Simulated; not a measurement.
MnBr2:

```
Br Mn
1.0
     3.82000    0.00000    0.00000
    -1.91000    3.30822    0.00000
     0.00000    0.00000    6.19000
Br Mn
2 1
Direct
  0.66667 0.33333 0.75000
  0.33333 0.66667 0.25000
  0.00000 0.00000 0.00000
```

Base run:

* Program: an electronic-structure code
* Functional: PBE
* Potentials or basis: built-in PAW
* Cutoff: 420 eV (not typed: the program's choice for these potentials)
* k mesh: 8 × 8 × 5
* Occupations: fermi-dirac, width 0.05 eV
* Spin: no spin polarisation

Its results: band gap on the k mesh none (metal or under the smearing width); pressure -8.4 GPa; largest force 1.546 eV/Å.

Task: The run is repeated on the same cell with these changes: spin from no spin polarisation to collinear spin, ferromagnetic start. What comes out?

Result: Band gap on the k mesh 1.43 eV, indirect (least direct gap 1.50 eV); pressure 1.2 GPa; net moment 5.00 μB per cell; site moments Br +0.11; Mn +4.42 μB; largest force 0.221 eV/Å.

Caveats: the cell's inner coordinates are idealised or old, which leaves forces on the atoms; this functional lacks dispersion, which binds the layers, so the pressure and a relaxed spacing across them are unreliable; an odd number of electrons without spin polarisation forces a metal (some runs); a magnetic or distorted state may lie lower (some runs); semilocal functionals often make such compounds metallic where correlation or magnetic order opens a gap, which also shifts bond lengths (some runs); odd divisions of the mesh miss points on the zone boundary, where band edges often lie, so the gap on the mesh can be too wide (some runs).

A k mesh can miss the band edges.

Timing: of two timed runs behind this (PBE single point; inputs of 3 atoms), the shorter took 1.5 s of wall time and the longer 4.9 s, on 2 threads of Arm Neoverse V2. Launch command: `dft run input.yaml --threads 2 --pin off --max-ram 5632MiB --backend cpu --events-out ev --progress --plain --runs-dir out`. The hosts were shared with other jobs. The program was a development build.
